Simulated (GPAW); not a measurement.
# ZrS (Fm-3m) in GPAW: settings compared

The runs below take ZrS through relaxation of cell and atoms, with RPBE, revPBE, BLYP.

Everything below comes from runs of GPAW 26.7.0. Logs are shortened: lines on timing, memory, paths and dates and some standing lists are left out, and cuts for length are marked. The log counts tension as positive stress, the text compression.

## 1. The crystal as given

It takes space group Fm-3m (No. 225, cubic). Conventional cell: a = 5.250 Å, b = 5.250 Å, c = 5.250 Å, α = 90.00°, β = 90.00°, γ = 90.00°. Zr (site symmetry m-3m) has 6 S at 2.62 Å as nearest neighbours. Around S (site symmetry m-3m) lie 6 Zr at 2.62 Å.

## 2. Relaxation of cell and atoms, RPBE

Input file run.py:

```python
from ase.filters import FrechetCellFilter
from ase.io import read, write
from ase.optimize import BFGS
from gpaw import GPAW, PW

atoms = read('POSCAR')

calc = GPAW(mode=PW(600),
            xc='RPBE',
            kpts={'size': (9, 9, 9), 'gamma': True},
            occupations={'name': 'fermi-dirac', 'width': 0.05},
            nbands=19,
            convergence={'density': 1e-05, 'forces': 0.0001},
            maxiter=150,
            txt='gpaw.txt')
atoms.calc = calc
opt = BFGS(FrechetCellFilter(atoms), trajectory='relax.traj', logfile='-')
done = opt.run(fmax=0.02, steps=60)
calc.write('gs.gpw')
write('result.traj', atoms)
print('Converged:', done)
print('Cell:', atoms.cell.cellpar().round(4))
print('Volume:', round(atoms.get_volume(), 4))
print(atoms.get_scaled_positions().round(5))
```

Input file POSCAR:

```
ZrS
1.0
    0.0000000000      2.6250000000      2.6250000000
    2.6250000000      0.0000000000      2.6250000000
    2.6250000000      2.6250000000      0.0000000000
Zr S
1 1
Direct
    0.0000000000      0.0000000000      0.0000000000
    0.5000000000      0.5000000000      0.5000000000
```

Potentials or basis: the program's PAW data sets (release 1.2.1) made for this functional, pw.

Command:

```sh
$ OMP_NUM_THREADS=1 python run.py
```

gpaw.txt:

```text
__  _  _
 | _ |_)|_||  |
 |__||  | ||/\| - 26.7.0

Input parameters:
  mode=PW(ecut=600.0),
  convergence={'density': 1e-05, 'forces': 0.0001},
  kpts=MonkhorstPack(size=(9, 9, 9), gamma=True),
  maxiter=150,
  nbands=19,
  occupations=Occupations(name='fermi-dirac', width=0.05),
  xc=XC(name='RPBE')

Diagonalizing LCAO Hamiltonian
Converting LCAO to pw mode

               S

       Zr

Atoms  # Å, Bohr magnetons
|   | symbol |        x |        y |        z |    initial magnetic moments |
|---|--------|----------|----------|----------|-----------------------------|
| 0 |     Zr | 0.000000 | 0.000000 | 0.000000 | ( 0.0000,  0.0000,  0.0000) |
| 1 |      S | 2.625000 | 2.625000 | 2.625000 | ( 0.0000,  0.0000,  0.0000) |

Unit cell  # Å
| periodic |        x |        y |        z |  lengths |    angles |
|----------|----------|----------|----------|----------|-----------|
|      yes | 0.000000 | 2.625000 | 2.625000 | 3.712311 | 60.000000 |
|      yes | 2.625000 | 0.000000 | 2.625000 | 3.712311 | 60.000000 |
|      yes | 2.625000 | 2.625000 | 0.000000 | 3.712311 | 60.000000 |

Number of symmetries: 48
Symmetry operations  # r_c * U_cc + t_c -> r_c
|    | kind |            matrix            |
|----|------|------------------------------|
|  0 |  σ   |  1, 0, 0,  1, 0,-1,  1,-1, 0 |
|  1 |  C2  |  1, 0, 0,  1,-1, 0,  1, 0,-1 |
|  2 |  E   |  1, 0, 0,  0, 1, 0,  0, 0, 1 |
|  3 |  σ   |  1, 0, 0,  0, 0, 1,  0, 1, 0 |
|  4 |  C4  |  1, 0,-1,  1, 0, 0,  1,-1, 0 |
|  5 |  S6  |  1, 0,-1,  1,-1, 0,  1, 0, 0 |
|  6 |  σ   |  1, 0,-1,  0, 1,-1,  0, 0,-1 |
|  7 |  C3  |  1, 0,-1,  0, 0,-1,  0, 1,-1 |
|  8 |  S6  |  1,-1, 0,  1, 0, 0,  1, 0,-1 |
|  9 |  C4  |  1,-1, 0,  1, 0,-1,  1, 0, 0 |
| 10 |  C3  |  1,-1, 0,  0,-1, 1,  0,-1, 0 |
| 11 |  σ   |  1,-1, 0,  0,-1, 0,  0,-1, 1 |
| 12 |  σ   |  0, 1, 0,  1, 0, 0,  0, 0, 1 |
| 13 |  C4  |  0, 1, 0,  0, 1,-1, -1, 1, 0 |
| 14 |  C3  |  0, 1, 0,  0, 0, 1,  1, 0, 0 |
| 15 |  S6  |  0, 1, 0, -1, 1, 0,  0, 1,-1 |
| 16 |  C2  |  0, 1,-1,  1, 0,-1,  0, 0,-1 |
| 17 |  σ   |  0, 1,-1,  0, 1, 0, -1, 1, 0 |
| 18 |  S4  |  0, 1,-1,  0, 0,-1,  1, 0,-1 |
| 19 |  C4  |  0, 1,-1, -1, 1, 0,  0, 1, 0 |
| 20 |  C3  |  0, 0, 1,  1, 0, 0,  0, 1, 0 |
| 21 |  σ   |  0, 0, 1,  0, 1, 0,  1, 0, 0 |
[... 212 lines left out ...]
No gap
No difference between direct/indirect transitions

Stress tensor  # eV/Ang^3
|         x |         y |         z |
|-----------|-----------|-----------|
| -0.002037 |  0.000000 |  0.000000 |
|  0.000000 | -0.002037 | -0.000000 |
|  0.000000 | -0.000000 | -0.002037 |

Forces  # eV/Ang
|        x |       y |        z |
|----------|---------|----------|
|  0.00000 | 0.00000 |  0.00000 |  # Zr   0
| -0.00000 | 0.00000 | -0.00000 |  # S    1

Interpolating wave functions to new cell

               S

       Zr

Atoms  # Å, Bohr magnetons
|   | symbol |        x |        y |        z |    initial magnetic moments |
|---|--------|----------|----------|----------|-----------------------------|
| 0 |     Zr | 0.000000 | 0.000000 | 0.000000 | ( 0.0000,  0.0000,  0.0000) |
| 1 |      S | 2.625691 | 2.625691 | 2.625691 | ( 0.0000,  0.0000,  0.0000) |

Unit cell  # Å
| periodic |         x |        y |        z |  lengths |    angles |
|----------|-----------|----------|----------|----------|-----------|
|      yes | -0.000000 | 2.625691 | 2.625691 | 3.713288 | 60.000000 |
|      yes |  2.625691 | 0.000000 | 2.625691 | 3.713288 | 60.000000 |
|      yes |  2.625691 | 2.625691 | 0.000000 | 3.713288 | 60.000000 |

Number of symmetries: 48
Symmetry operations  # r_c * U_cc + t_c -> r_c
|    | kind |            matrix            |
|----|------|------------------------------|
|  0 |  σ   |  1, 0, 0,  1, 0,-1,  1,-1, 0 |
|  1 |  C2  |  1, 0, 0,  1,-1, 0,  1, 0,-1 |
|  2 |  E   |  1, 0, 0,  0, 1, 0,  0, 0, 1 |
|  3 |  σ   |  1, 0, 0,  0, 0, 1,  0, 1, 0 |
|  4 |  C4  |  1, 0,-1,  1, 0, 0,  1,-1, 0 |
|  5 |  S6  |  1, 0,-1,  1,-1, 0,  1, 0, 0 |
|  6 |  σ   |  1, 0,-1,  0, 1,-1,  0, 0,-1 |
|  7 |  C3  |  1, 0,-1,  0, 0,-1,  0, 1,-1 |
|  8 |  S6  |  1,-1, 0,  1, 0, 0,  1, 0,-1 |
|  9 |  C4  |  1,-1, 0,  1, 0,-1,  1, 0, 0 |
| 10 |  C3  |  1,-1, 0,  0,-1, 1,  0,-1, 0 |
| 11 |  σ   |  1,-1, 0,  0,-1, 0,  0,-1, 1 |
| 12 |  σ   |  0, 1, 0,  1, 0, 0,  0, 0, 1 |
| 13 |  C4  |  0, 1, 0,  0, 1,-1, -1, 1, 0 |
| 14 |  C3  |  0, 1, 0,  0, 0, 1,  1, 0, 0 |
| 15 |  S6  |  0, 1, 0, -1, 1, 0,  0, 1,-1 |
| 16 |  C2  |  0, 1,-1,  1, 0,-1,  0, 0,-1 |
| 17 |  σ   |  0, 1,-1,  0, 1, 0, -1, 1, 0 |
| 18 |  S4  |  0, 1,-1,  0, 0,-1,  1, 0,-1 |
| 19 |  C4  |  0, 1,-1, -1, 1, 0,  0, 1, 0 |
| 20 |  C3  |  0, 0, 1,  1, 0, 0,  0, 1, 0 |
| 21 |  σ   |  0, 0, 1,  0, 1, 0,  1, 0, 0 |
[... 152 lines left out ...]
convergence criteria:
- Maximum integral of absolute [dens]ity change: 1e-05 electrons / valence electron
- Maximum change in the atomic [forces] across last 2 cycles: 0.0001 eV/Ang OR
Maximum error relative to the maximum force is below inf
- Maximum [total energy] change in last 3 cyles: 0.0005 eV / valence electron
- Maximum integral of absolute [eigenst]ate change: 4e-08 eV^2 / valence electron
maximum number of iterations: 150

SCF iterations
|iter     | |      energy | eigst |  dens |force |
|---------|-|-------------|-------|-------|------|
|iter:   1| |  -13.452174 | -3.73 |       |      |
|iter:   2| |  -13.452170 | -5.87 | -3.29 |      |
|iter:   3| |  -13.452153c| -5.86 | -3.32 |      |
|iter:   4| |  -13.452154c| -7.25 | -4.20 |      |
|iter:   5| |  -13.452154c| -7.70c| -4.56 |      |
|iter:   6| |  -13.452154c| -8.68c| -5.46c|      |
|iter:   7| |  -13.452154c| -9.40c| -5.95c|-23.89c|

Converged in 7 steps
Energy contributions relative to reference atoms: (reference = -108762.196817)

Energy contributions:
  Kinetic:           8.873799
  Coulomb:          -8.863180
  Zero:              0.384675
  External:          0.000000
  Xc:              -13.841468
  Entropy:          -0.011960
  Spinorbit:         0.000000
  ----------------------------
  Free energy:     -13.458134
  Extrapolated:    -13.452154

dipole moment: (-19.135933, -19.135933, -19.135933)  # |e|*Ang
[... 22 lines left out ...]
No gap
No difference between direct/indirect transitions

Stress tensor  # eV/Ang^3
|         x |         y |         z |
|-----------|-----------|-----------|
| -0.001407 |  0.000000 |  0.000000 |
|  0.000000 | -0.001407 | -0.000000 |
|  0.000000 | -0.000000 | -0.001407 |

Forces  # eV/Ang
|       x |        y |        z |
|---------|----------|----------|
| 0.00000 |  0.00000 |  0.00000 |  # Zr   0
| 0.00000 | -0.00000 | -0.00000 |  # S    1

Interpolating wave functions to new cell

               S

       Zr

Atoms  # Å, Bohr magnetons
|   | symbol |         x |        y |        z |    initial magnetic moments |
|---|--------|-----------|----------|----------|-----------------------------|
| 0 |     Zr | -0.000000 | 0.000000 | 0.000000 | ( 0.0000,  0.0000,  0.0000) |
| 1 |      S |  2.627238 | 2.627238 | 2.627238 | ( 0.0000,  0.0000,  0.0000) |

Unit cell  # Å
| periodic |         x |        y |        z |  lengths |    angles |
|----------|-----------|----------|----------|----------|-----------|
|      yes | -0.000000 | 2.627238 | 2.627238 | 3.715475 | 60.000000 |
|      yes |  2.627238 | 0.000000 | 2.627238 | 3.715475 | 60.000000 |
|      yes |  2.627238 | 2.627238 | 0.000000 | 3.715475 | 60.000000 |

Number of symmetries: 48
Symmetry operations  # r_c * U_cc + t_c -> r_c
|    | kind |            matrix            |
|----|------|------------------------------|
|  0 |  σ   |  1, 0, 0,  1, 0,-1,  1,-1, 0 |
|  1 |  C2  |  1, 0, 0,  1,-1, 0,  1, 0,-1 |
|  2 |  E   |  1, 0, 0,  0, 1, 0,  0, 0, 1 |
|  3 |  σ   |  1, 0, 0,  0, 0, 1,  0, 1, 0 |
|  4 |  C4  |  1, 0,-1,  1, 0, 0,  1,-1, 0 |
|  5 |  S6  |  1, 0,-1,  1,-1, 0,  1, 0, 0 |
|  6 |  σ   |  1, 0,-1,  0, 1,-1,  0, 0,-1 |
|  7 |  C3  |  1, 0,-1,  0, 0,-1,  0, 1,-1 |
|  8 |  S6  |  1,-1, 0,  1, 0, 0,  1, 0,-1 |
|  9 |  C4  |  1,-1, 0,  1, 0,-1,  1, 0, 0 |
| 10 |  C3  |  1,-1, 0,  0,-1, 1,  0,-1, 0 |
| 11 |  σ   |  1,-1, 0,  0,-1, 0,  0,-1, 1 |
| 12 |  σ   |  0, 1, 0,  1, 0, 0,  0, 0, 1 |
| 13 |  C4  |  0, 1, 0,  0, 1,-1, -1, 1, 0 |
| 14 |  C3  |  0, 1, 0,  0, 0, 1,  1, 0, 0 |
| 15 |  S6  |  0, 1, 0, -1, 1, 0,  0, 1,-1 |
| 16 |  C2  |  0, 1,-1,  1, 0,-1,  0, 0,-1 |
| 17 |  σ   |  0, 1,-1,  0, 1, 0, -1, 1, 0 |
| 18 |  S4  |  0, 1,-1,  0, 0,-1,  1, 0,-1 |
| 19 |  C4  |  0, 1,-1, -1, 1, 0,  0, 1, 0 |
| 20 |  C3  |  0, 0, 1,  1, 0, 0,  0, 1, 0 |
| 21 |  σ   |  0, 0, 1,  0, 1, 0,  1, 0, 0 |
[... 209 lines left out ...]
No gap
No difference between direct/indirect transitions

Stress tensor  # eV/Ang^3
|         x |         y |         z |
|-----------|-----------|-----------|
| -0.000007 |  0.000000 | -0.000000 |
|  0.000000 | -0.000007 | -0.000000 |
| -0.000000 | -0.000000 | -0.000007 |

Forces  # eV/Ang
|        x |        y |        z |
|----------|----------|----------|
| -0.00000 | -0.00000 |  0.00000 |  # Zr   0
|  0.00000 |  0.00000 | -0.00000 |  # S    1

# Writing to gs.gpw (mode='')
```

It took 40 s on 1 thread of Intel Xeon 6975P-C (Granite Rapids), shared host; peak memory 0.19 GiB.

Results:

| Property | Result |
| --- | --- |
| Free energy | -13.4582 eV |
| Relaxed volume | 18.13 Å³/atom |
| Relaxed cell | a = 3.715 Å, b = 3.715 Å, c = 3.715 Å, α = 60.00°, β = 60.00°, γ = 60.00° |
| Space group after relaxing (to 0.05 Å) | Fm-3m (No. 225) |
| Energy gained by relaxing | 0.1 meV/atom |
| Ionic steps | 3 |
| Pressure after relaxing | 0.0 GPa |
| Band gap on the k mesh | none (metal or under the smearing width) |

The path:
```csv
step,energy change (eV),largest force (eV/Å),pressure (GPa),volume (Å³)
1,0.0000,0.0000,0.33,36.18
2,-0.0001,0.0000,0.23,36.20
3,-0.0001,0.0000,0.00,36.27
```

Final structure:
```xyz
2
Lattice="0.0000 2.6272 2.6272 2.6272 0.0000 2.6272 2.6272 2.6272 0.0000" Properties=species:S:1:pos:R:3 pbc="T T T"
Zr    0.0000    0.0000    0.0000
S     2.6272    2.6272    2.6272
```

Levels at points of the mesh, in eV from the Fermi level:
```tsv
k point	band 6	band 7	band 8	band 9	band 10	band 11	band 12	band 13
(0.00, 0.00, 0.00)	-3.53	-3.53	-3.53	-1.29	-1.29	-1.29	-0.61	-0.61
```

Caveat: the real-space grid changes only in steps as the cell moves.

## 3. Relaxation of cell and atoms, revPBE

run.py, as its differences from that of step 2:

```diff
@@ -8,3 +8,3 @@
 calc = GPAW(mode=PW(600),
-            xc='RPBE',
+            xc='revPBE',
             kpts={'size': (9, 9, 9), 'gamma': True},
```

POSCAR is that of step 2.

Potentials or basis: the program's PAW data sets (release 1.2.1) made for this functional, pw.

Command:

```sh
$ OMP_NUM_THREADS=1 python run.py
```

It took 34 s on 1 thread of Intel Xeon 6975P-C (Granite Rapids), shared host; peak memory 0.2 GiB.

Results (log left out):

```yaml
Free_energy: -13.5971 eV
Relaxed_volume: 18.03 Å³/atom
Relaxed_cell: a = 3.708 Å, b = 3.708 Å, c = 3.708 Å, α = 60.00°, β = 60.00°, γ = 60.00°
Space_group_after_relaxing_to_0.05_Å: Fm-3m (No. 225)
Energy_gained_by_relaxing: 0.0 meV/atom
Ionic_steps: 3
Pressure_after_relaxing: 0.0 GPa
Band_gap_on_the_k_mesh: none (metal or under the smearing width)
```

Final structure:
```
Zr S
1.0
     0.00000    2.62230    2.62230
     2.62230    0.00000    2.62230
     2.62230    2.62230    0.00000
Zr S
1 1
Direct
  0.00000 0.00000 0.00000
  0.50000 0.50000 0.50000
```

Levels at points of the mesh, in eV from the Fermi level:
| k point | band 5 | band 6 | band 7 | band 8 | band 9 | band 10 | band 11 | band 12 | band 13 | band 14 |
| --- | --- | --- | --- | --- | --- | --- | --- | --- | --- | --- |
| (0.00, 0.00, 0.00) | -15.85 | -3.53 | -3.53 | -3.53 | -1.30 | -1.30 | -1.30 | -0.62 | -0.62 | 1.96 |

Caveat: the real-space grid changes only in steps as the cell moves.

(Continued in part 2 of 2.)
